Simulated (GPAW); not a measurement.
Runs of GPAW 26.7.0 on ZnS (Wurtzite-2H). The structure is hexagonal, space group P6_3mc (No. 186). Conventional cell: a = 3.811 Å, b = 3.811 Å, c = 6.234 Å, α = 90.00°, β = 90.00°, γ = 120.00°. Zn (site symmetry 3m) has 4 S at 2.31 to 2.40 Å as nearest neighbours. S (site symmetry 3m) has 4 Zn at 2.31 to 2.40 Å as nearest neighbours. 

```csv
task,level,potentials or basis,cell,optimizer,fmax,max steps,band path,band points,gap on the mesh (eV),pressure (GPa),relaxed volume (Å³/atom),largest force (eV/Å)
relaxation of cell and atoms,BP86+D3(BJ),"PAW data sets generated in the run's folder for this functional, pw",relaxed,BFGS,0.05 eV/Å,40,-,-,2.38,0.1,18.68,0.04
relaxation of cell and atoms,LDA,"the program's PAW data sets (release 1.2.1) made for this functional, pw",relaxed,FIRE,0.05 eV/Å,40,-,-,(c),0.2,(a),0.03
band structure,WC,"PAW data sets generated in the run's folder for this functional, pw",as given,-,-,-,"GMKGALHA,LM,KH",60,2.07,-1.4,-,0.31
relaxation of cell and atoms,rSCAN,"GPAW PAW data sets (gpaw-data 1.2.1), pw",relaxed,LBFGS,0.02 eV/Å,60,-,-,2.80,0.1,(b),0.01
```

Alike in all rows: no spin polarisation; k mesh 6 × 6 × 3; cutoff (eV) 600; smearing fermi-dirac 0.05 eV.

Problem. Estimate the missing entries.

Solution. (a) 18.45; (b) 19.43; (c) 2.24.

Caveats: the real-space grid changes only in steps as the cell moves (some runs); the PAW data sets were made with another functional, which shifts forces and pressure a little (some runs).

Runs at the PBE level aren't shown here.

Wall times with 4 atoms in the input: WC band structure, 1.7 min; BP86+D3(BJ) cell relaxation, 2.6 min; LDA cell relaxation, 5.7 min; rSCAN cell relaxation, 16 min. They ran on one thread of Arm Neoverse V2. Each time covers all that its run computed. The hosts were shared with other jobs.
